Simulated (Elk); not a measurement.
CuCl, DFT, PBE, all-electron APW+lo, Dirac cores, scalar-relativistic bands (Elk 11.2.3 with local patches), run on 1 thread of Arm Neoverse N1 on a shared host.

Structure from Materials Project entry mp-22914 (possibly hypothetical), not relaxed further.

Command: `OMP_NUM_THREADS=1 elk`

```
tasks
  0
  110
  115
  33
  43
  53

xctype
  20

rgkmax
  7

gmaxvr
  10

lmaxapw
  9

lmaxo
  8

lmaxi
  3

nrmtscf
  1

nempty
  6

epspot
  1e-05

epsengy
  1e-05

maxscl
  100

swidth
  0.002

stype
  0

lradstp
  2

mixtype
  1

hmaxvr
  6

tforce
  .true.

sppath
  './'

avec
  3.60049073511 2.07874429513 5.77185327877
  -3.60049073511 2.07874429513 5.77185327877
  0.00000000000 -4.15748859027 5.77185327877

atoms
  2
  'Cu.in'
  1
  0.011306030000 0.011306030000 0.011306030000   0.000 0.000 0.000
  'Cl.in'
  1
  0.755692640000 0.755692640000 0.755692640000   0.000 0.000 0.000

ngridk
  7 7 7

plot3d
  0 0 0
  1 0 0
  0 1 0
  0 0 1
  19 19 19
```

Muffin-tin radii: Cl 1.92, Cu 2.09 bohr.

Problem. How large is the problem that the program sets up?

Solution. 84 irreducible k-points, a basis of 212 functions at the first k-point.

Problem. About how long does it take, and how much memory does it use?

Solution. 2.3 min of wall time for 28 SCF iterations, with a peak of 0.06 GiB. Times on shared machines scatter by tens of per cent.
